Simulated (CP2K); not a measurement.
Runs of CP2K 2026.2 on CdTe. Symmetry: F-43m, No. 216, cubic system. The conventional cell has a = 6.410 Å, b = 6.410 Å, c = 6.410 Å, α = 90.00°, β = 90.00°, γ = 90.00°. Te (site symmetry -43m) is surrounded by 4 Cd at 2.78 Å. Cd (site symmetry -43m) is surrounded by 4 Te at 2.78 Å. 

```csv
task,level,potentials or basis,cell,k mesh,EXTRAPOLATION,optimiser,most steps,KEEP_SPACE_GROUP,force threshold (eV/A),gap on the mesh (eV),pressure (GPa),relaxed volume (Å³/atom)
relaxation of cell and atoms,PBE+D3,"POTENTIAL_UZH Te GTH-PBE-q6, Cd GTH-PBE-q12; DZVP-MOLOPT-PBE-GTH basis",relaxed,6 × 6 × 6,USE_PREV_P,BFGS,40,yes,0.02 eV/Å,0.62,0.0,(c)
band structure,BLYP,"POTENTIAL_UZH Te GTH-PBE-q6, Cd GTH-PBE-q12; TZVP-MOLOPT-PBE-GTH basis",as given,7 × 7 × 7,-,-,-,-,-,0.89,7.6,-
relaxation of cell and atoms,PBE,"POTENTIAL_UZH Te GTH-PBE-q6, Cd GTH-PBE-q12; DZVP-MOLOPT-PBE-GTH basis",relaxed,6 × 6 × 6,USE_PREV_P,BFGS,40,yes,0.02 eV/Å,(a),0.0,36.48
band structure,LDA,"POTENTIAL_UZH Te GTH-PBE-q6, Cd GTH-PBE-q12; TZVP-MOLOPT-PBE-GTH basis",as given,7 × 7 × 7,-,-,-,-,-,(b),1.9,-
relaxation of cell and atoms,PBE+D2,"POTENTIAL_UZH Te GTH-PBE-q6, Cd GTH-PBE-q12; DZVP-MOLOPT-PBE-GTH basis",relaxed,6 × 6 × 6,USE_PREV_P,BFGS,40,yes,0.02 eV/Å,0.65,0.0,34.79
```

Alike in all rows: no spin polarisation; smearing fermi-dirac 0.05 eV.

Problem. Estimate the missing entries.

Solution. (a) 0.50; (b) 0.61; (c) 35.04.

Caveats: spin-orbit coupling is left out, which moves the levels of the heavy elements; the basis of atomic orbitals isn't converged, which shifts pressures, moduli and gaps; the run breaks the cell's symmetry a little (some runs); the potentials were made for another functional, which shifts forces and pressure (some runs).

A k mesh can miss the band edges, and the runs leave out spin-orbit coupling on Cd, Te.

Wall-clock times with 2 atoms in the input: LDA band structure, 23 s; BLYP band structure, 30 s; PBE+D2 cell relaxation, 69 s; PBE+D3 cell relaxation, 73 s; PBE cell relaxation, 76 s. They ran on one thread of Arm Neoverse V1. Launch command of the longest: `OMP_NUM_THREADS=1 cp2k.psmp -i cdte_vcrelax.inp -o cdte_vcrelax.out`. This isn't a like-for-like benchmark. The hosts were shared with other jobs, which can slow a run.
